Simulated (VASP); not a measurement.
# TlSe (I4/mcm) in VASP: single point with PBE

Aim: the single point of TlSe with PBE.

Everything below comes from runs of VASP 6.6.1. Logs are shortened: lines on timing, memory, paths and dates and some standing lists are left out, and cuts for length are marked.

### Step 1. The cell of the first run

Symmetry: I4/mcm, No. 140, tetragonal system. The conventional cell has a = 8.246 Å, b = 8.246 Å, c = 7.156 Å, α = 90.00°, β = 90.00°, γ = 90.00°. Within 4.6 Å of Tl (site symmetry 422) lie 8 Se at 3.52 Å and 6 Tl at 3.58 to 4.12 Å. Tl (site symmetry -42m) has 4 Se at 2.73 Å and 2 Tl at 3.58 Å within 3.6 Å. Se (site symmetry m2m) has 6 Tl at 2.73 to 3.52 Å within 3.6 Å.

### Step 2. Single point, PBE

File INCAR:

```
PREC = Accurate
ENCUT = 520
EDIFF = 1E-6
ISMEAR = -1
SIGMA = 0.1
LREAL = F
LASPH = T
NELM = 100
ALGO = Fast
ISIF = 2
LWAVE = F
LCHARG = T
GGA = PE
LELF = T
LVHAR = T
NBANDS = 48
```

File KPOINTS:

```
Automatic mesh
0
Gamma
  6 6 6
```

File POSCAR:

```
TlSe
1.0
   -4.1231097496      4.1231097496      3.5779740080
    4.1231097496     -4.1231097496      3.5779740080
    4.1231097496      4.1231097496     -3.5779740080
Tl Se
4 4
Direct
    0.2500000000      0.2500000000      0.0000000000
    0.7500000000      0.7500000000      0.0000000000
    0.7500000000      0.2500000000      0.5000000000
    0.2500000000      0.7500000000      0.5000000000
    0.6770169093      0.1770169093      0.8540338186
    0.1770169093      0.3229830907      0.5000000000
    0.3229830907      0.8229830907      0.1459661814
    0.8229830907      0.6770169093      0.5000000000
```

Potentials or basis: VASP PAW PBE potentials, release 64 (Tl_d, Se).

Command:

```sh
$ cat potpaw_PBE.64/Tl_d/POTCAR potpaw_PBE.64/Se/POTCAR > POTCAR
$ mpirun -np 1 vasp_std > vasp.out
```

OUTCAR:

```text
PREC = Accurate
   ENCUT = 520
   EDIFF = 1E-6
   ISMEAR = -1
   LREAL = F
   LASPH = T
   NELM = 100
   ISIF = 2
   GGA = PE

 ion  position               nearest neighbor table
   1  0.250  0.250  0.000-   2 3.58   2 3.58   4 4.12   4 4.12   3 4.12   3 4.12
   2  0.750  0.750  0.000-   1 3.58   1 3.58   4 4.12   3 4.12   4 4.12   3 4.12
   3  0.750  0.250  0.500-   6 2.73   8 2.73   7 2.73   5 2.73   4 3.58   4 3.58   1 4.12   2 4.12
                             1 4.12   2 4.12
   4  0.250  0.750  0.500-   6 2.73   8 2.73   7 2.73   5 2.73   3 3.58   3 3.58   1 4.12   1 4.12
                             2 4.12   2 4.12
   5  0.677  0.177  0.854-   3 2.73   4 2.73
   6  0.177  0.323  0.500-   3 2.73   4 2.73
   7  0.323  0.823  0.146-   3 2.73   4 2.73
   8  0.823  0.677  0.500-   3 2.73   4 2.73

  LATTYP: Found a body centered tetragonal cell.
 ALAT       =     8.2462194992
 C/A-ratio  =     0.8677852944

  Lattice vectors:

 A1 = (  -4.1231097496,   4.1231097496,   3.5779740080)
 A2 = (   4.1231097496,  -4.1231097496,   3.5779740080)
 A3 = (   4.1231097496,   4.1231097496,  -3.5779740080)

Analysis of symmetry for initial positions (statically):
=====================================================================
 Subroutine PRICEL returns:
 Original cell was already a primitive cell.

 Routine SETGRP: Setting up the symmetry group for a
 body centered tetragonal supercell.

 Subroutine GETGRP returns: Found 16 space group operations
 (whereof  8 operations were pure point group operations)
 out of a pool of 16 trial point group operations.

The static configuration has the point symmetry C_4h.
 The point group associated with its full space group is D_4h.

Analysis of symmetry for dynamics (positions and initial velocities):
=====================================================================
 Subroutine PRICEL returns:
 Original cell was already a primitive cell.

 Routine SETGRP: Setting up the symmetry group for a
 body centered tetragonal supercell.

 Subroutine GETGRP returns: Found 16 space group operations
 (whereof  8 operations were pure point group operations)
 out of a pool of 16 trial point group operations.

The dynamic configuration has the point symmetry C_4h.
 The point group associated with its full space group is D_4h.

 Subroutine INISYM returns: Found 16 space group operations
 (whereof  8 operations are pure point group operations),
 and found     1 'primitive' translations

----------------------------------------------------------------------------------------

                                     Primitive cell

  volume of cell :     243.3027

  direct lattice vectors                    reciprocal lattice vectors
    -4.123109750  4.123109750  3.577974008     0.000000000  0.121267691  0.139743888
     4.123109750 -4.123109750  3.577974008     0.121267691  0.000000000  0.139743888
     4.123109750  4.123109750 -3.577974008     0.121267691  0.121267691  0.000000000

  length of vectors
     6.841196242  6.841196242  6.841196242     0.185024883  0.185024883  0.171498414

  position of ions in fractional coordinates (direct lattice)
     0.250000000  0.250000000  0.000000000
     0.750000000  0.750000000  0.000000000
     0.750000000  0.250000000  0.500000000
     0.250000000  0.750000000  0.500000000
     0.677016909  0.177016909  0.854033819
     0.177016909  0.322983091  0.500000000
     0.322983091  0.822983091  0.145966181
     0.822983091  0.677016909  0.500000000

  ion indices of the primitive-cell ions
   primitive index   ion index
                 1           1
                 2           2
                 3           3
                 4           4
                 5           5
                 6           6
                 7           7
                 8           8

----------------------------------------------------------------------------------------

 KPOINTS: Automatic mesh

Automatic generation of k-mesh.
 Grid dimensions read from file:
 generate k-points for:    6    6    6

 Generating k-lattice:

  Cartesian coordinates                     Fractional coordinates (reciprocal lattice)
     0.000000000  0.020211282  0.023290648     0.166666667  0.000000000 -0.000000000
     0.020211282  0.000000000  0.023290648     0.000000000  0.166666667 -0.000000000
     0.020211282  0.020211282  0.000000000     0.000000000  0.000000000  0.166666667

  Length of vectors
     0.030837480  0.030837480  0.028583069

  Shift w.r.t. Gamma in fractional coordinates (k-lattice)
     0.000000000  0.000000000  0.000000000

 Subroutine IBZKPT returns following result:
 ===========================================

 Found     30 irreducible k-points:

 Following reciprocal coordinates:
            Coordinates               Weight
  0.000000  0.000000  0.000000      1.000000
  0.166667  0.000000  0.000000      8.000000
  0.333333  0.000000 -0.000000      8.000000
  0.500000  0.000000 -0.000000      4.000000
  0.166667  0.166667  0.000000      8.000000
  0.333333  0.166667  0.000000     16.000000
[... 16 lines left out ...]
 -0.333333 -0.333333  0.166667      8.000000
 -0.166667 -0.333333  0.166667      8.000000
 [... further k-points ...]
   k-points           NKPTS =     30   k-points in BZ     NKDIM =     30   number of bands    NBANDS=     48
   number of dos      NEDOS =    301   number of ions     NIONS =      8
   total plane-waves  NPLWV = 157464
   dimension x,y,z NGX =    54 NGY =   54 NGZ =   54
   dimension x,y,z NGXF=   108 NGYF=  108 NGZF=  108
   ions per type =               4   4
   NGX,Y,Z   is equivalent  to a cutoff of  13.12, 13.12, 13.12 a.u.
   NGXF,Y,Z  is equivalent  to a cutoff of  26.24, 26.24, 26.24 a.u.
 SYSTEM =  unknown system
   PREC   = accura    normal or accurate (medium, high low for compatibility)
   ISTART =      0    job   : 0-new  1-cont  2-samecut
   ICHARG =      2    charge: 1-file 2-atom 10-const
   ISPIN  =      1    spin polarized calculation?
   LNONCOLLINEAR =      F non collinear calculations
   LSORBIT =      F    spin-orbit coupling
   LASPH  =      T    aspherical Exc in radial PAW
   ENCUT  =  520.0 eV  38.22 Ry    6.18 a.u.  12.72 12.72 12.72*2*pi/ulx,y,z
   NELM   =    100;   NELMIN=  2; NELMDL= -5     # of ELM steps
   EDIFF  = 0.1E-05   stopping-criterion for ELM
   LREAL  =      F    real-space projection
   EDIFFG = 0.1E-04   stopping-criterion for IOM
   NSW    =      0    number of steps for IOM
   IBRION =     -1    ionic relax: 0-MD 1-quasi-New 2-CG
   NFREE  =      0    steps in history (QN), initial steepest desc. (CG)
   ISIF   =      2    stress and relaxation
   ISYM   =      2    0-nonsym 1-usesym 2-fastsym
   POTIM  = 0.5000    time-step for ionic-motion
   TEBEG  =    0.0;   TEEND  =   0.0 temperature during run
   PSTRESS=    0.0 pullay stress
   NELECT =      76.0000    total number of electrons
   NUPDOWN=      -1.0000    fix difference up-down
   EMIN   =  10.00;   EMAX   =-10.00  energy-range for DOS
   EFERMI =   0.00;   METHOD = LEGACY
   ISMEAR =    -1;   SIGMA  =   0.10  broadening in eV -4-tet -1-fermi 0-gaus
   EFERMI_NEDOS =   21; number of points for ismear=-14 and -15
   IALGO  =     68    algorithm
   IMIX   =      4    mixing-type and parameters
     AMIX     =   0.40;   BMIX     =  1.00
     AMIX_MAG =   1.60;   BMIX_MAG =  1.00
  volume/ion in A,a.u.               =      30.41       205.24
  Fermi-wavevector in a.u.,A,eV,Ry     =   1.110786  2.099081 16.787486  1.233845
  Thomas-Fermi vector in A             =   2.247342
   LORBIT       =      0    0 simple, 1 ext, 2 COOP (PROOUT), +10 PAW based schemes
   GGA     = PE    functional components
   LHFCALC =     F    Hartree Fock is set to
   AEXX    =    0.0000 exact exchange contribution
   IVDW    =     0    specifies the selected vdW correction
   LEPSILON=     F    determine dielectric tensor
   LRPA    =     F    only Hartree local field effects (RPA)
 non-spin polarized calculation
 RMM-DIIS sequential band-by-band and
  energy-cutoff  :      520.00
  volume of cell :      243.30
 maximum number of plane-waves:      6606
 NGX is ok and might be reduce to    54
   NGX = 25   NGY = 25   NGZ = 25

 number of electron      76.0000005 magnetization

 Free energy of the ion-electron system (eV)
  ---------------------------------------------------
  ext. energy  EPLUGINS =         0.00000000
  ---------------------------------------------------
  free energy    TOTEN  =       -25.10156334 eV

  energy without entropy =      -25.09297800  energy(sigma->0) =      -25.09727067

 E-fermi :   3.5937     XC(G=0):  -9.0984

 val. band max:        3.5042815443   @ k =   0.5000   0.5000   0.5000
 cond. band min:       3.7902363746   @ k =   0.3333   0.3333   0.1667
 fundamental gap:      0.2859548302
 Fermi energy:         3.5936971689

 k-point     1 :       0.0000    0.0000    0.0000
  band No.  band energies     occupation
      1      -9.4844      2.00000
      2      -9.1274      2.00000
      3      -9.1274      2.00000
      4      -9.0761      2.00000
      5      -7.8641      2.00000
      6      -7.7350      2.00000
[... 40 lines left out ...]
     47       8.5867      0.00000
     48       9.3448      0.00000

 k-point     2 :       0.1667    0.0000    0.0000
  band No.  band energies     occupation
      1      -9.4324      2.00000
      2      -9.1331      2.00000
      3      -9.1235      2.00000
      4      -9.0665      2.00000
      5      -7.8409      2.00000
      6      -7.7188      2.00000
[... 40 lines left out ...]
     47       8.8186      0.00000
     48       9.4755      0.00000

 k-point     3 :       0.3333    0.0000   -0.0000
  band No.  band energies     occupation
      1      -9.3054      2.00000
      2      -9.1420      2.00000
      3      -9.1141      2.00000
      4      -9.0685      2.00000
      5      -7.7816      2.00000
      6      -7.7456      2.00000
[... 40 lines left out ...]
     47       8.2830      0.00000
     48       8.5492      0.00000

 k-point     4 :       0.5000    0.0000   -0.0000
  band No.  band energies     occupation
      1      -9.1837      2.00000
      2      -9.1837      2.00000
      3      -9.0982      2.00000
      4      -9.0982      2.00000
      5      -7.7647      2.00000
      6      -7.7647      2.00000
[... 958 lines left out ...]
     47       7.9831      0.00000
     48       8.3125      0.00000

 k-point    23 :      -0.3333   -0.3333    0.1667
  band No.  band energies     occupation
      1      -9.1780      2.00000
      2      -9.1719      2.00000
      3      -9.1036      2.00000
      4      -9.0588      2.00000
      5      -7.7816      2.00000
      6      -7.7501      2.00000
[... 40 lines left out ...]
     47       8.2123      0.00000
     48       8.2958      0.00000

 k-point    24 :      -0.1667   -0.3333    0.1667
  band No.  band energies     occupation
      1      -9.2209      2.00000
      2      -9.1513      2.00000
      3      -9.1403      2.00000
      4      -9.0545      2.00000
      5      -7.7653      2.00000
      6      -7.7653      2.00000
[... 40 lines left out ...]
     47       8.3161      0.00000
     48       8.4941      0.00000

 [... further k-points ...]

------------------------ aborting loop because EDIFF is reached ----------------------------------------

  FORCE on cell =-STRESS in cart. coord.  units (eV):
  Direction    XX          YY          ZZ          XY          YZ          ZX
  --------------------------------------------------------------------------------------
  -------------------------------------------------------------------------------------
  Total       -0.0005743     -0.0005743     -0.0309431      0.0000000      0.0000000      0.0000000
  in kB       -0.0037819     -0.0037819     -0.2037639      0.0000000      0.0000000      0.0000000
  external PRESSURE =      -0.0704426 kB  Pullay stress =       0.0000000 kB

 VOLUME and BASIS-vectors are now :
 -----------------------------------------------------------------------------
  energy-cutoff  :      520.00
  volume of cell :      243.30
      direct lattice vectors                 reciprocal lattice vectors
    -4.123109750  4.123109750  3.577974008     0.000000000  0.121267691  0.139743888
     4.123109750 -4.123109750  3.577974008     0.121267691  0.000000000  0.139743888
     4.123109750  4.123109750 -3.577974008     0.121267691  0.121267691  0.000000000

 POSITION                                       TOTAL-FORCE (eV/Angst)
 -----------------------------------------------------------------------------------
      0.00000      0.00000      1.78899         0.000000     -0.000000      0.000000
      0.00000      0.00000      5.36696         0.000000     -0.000000      0.000000
      0.00000      4.12311      1.78899         0.000000     -0.000000      0.000000
      4.12311      0.00000      1.78899         0.000000     -0.000000      0.000000
      1.45972      5.58283      0.00000         0.006008      0.006008     -0.000000
      2.66339      1.45972      0.00000        -0.006008      0.006008     -0.000000
      2.66339     -1.45972      3.57797        -0.006008     -0.006008      0.000000
      1.45972      2.66339      3.57797         0.006008     -0.006008      0.000000
 -----------------------------------------------------------------------------------
    total drift:                                0.000000     -0.000000      0.000000

  FREE ENERGIE OF THE ION-ELECTRON SYSTEM (eV)
  ---------------------------------------------------
  free  energy   TOTEN  =       -25.1015633374 eV

  energy  without entropy=      -25.0929780016  energy(sigma->0) =      -25.09727067
```

Run time: 5.6 min. Hardware: 1 thread of Intel Xeon Platinum 8488C (Sapphire Rapids), shared host; peak memory 0.55 GiB.

Results:

| Quantity | Value |
| --- | --- |
| Free energy | -25.1016 eV |
| Pressure | 0.0 GPa |
| Largest force | 0.008 eV/Å |
| Band gap on the k mesh | 0.29 eV (least direct gap 0.80 eV) |

Forces in eV/Å, atoms in the order of the input:
```
Tl   0.000  0.000  0.000
Tl   0.000  0.000  0.000
Tl   0.000  0.000  0.000
Tl   0.000  0.000  0.000
Se   0.006  0.006  0.000
Se  -0.006  0.006  0.000
Se  -0.006 -0.006  0.000
Se   0.006 -0.006  0.000
```

Levels at points of the mesh, in eV from the valence-band top:
| k point | band 34 | band 35 | band 36 | band 37 | band 38 | band 39 | band 40 | band 41 | band 42 | band 43 |
| --- | --- | --- | --- | --- | --- | --- | --- | --- | --- | --- |
| (0.00, 0.00, 0.00) | -2.61 | -1.03 | -1.01 | -1.01 | -0.77 | 1.09 | 1.65 | 3.06 | 4.09 | 4.09 |
| (0.50, 0.00, 0.00) | -1.61 | -1.23 | -1.23 | -0.96 | -0.96 | 1.05 | 1.05 | 2.99 | 2.99 | 3.30 |
| (0.50, 0.50, 0.00) | -1.58 | -1.39 | -1.14 | -1.03 | -0.62 | 0.86 | 1.18 | 1.82 | 2.62 | 2.87 |
| (0.50, 0.50, 0.50) | -1.75 | -1.27 | -1.27 | -0.78 | 0.00 | 0.80 | 1.22 | 1.96 | 2.37 | 2.37 |

Caveat: semilocal functionals underestimate gaps, and a narrow one can read as zero; spin-orbit coupling is left out, which moves the levels of the heavy elements. A k mesh can miss the band edges.
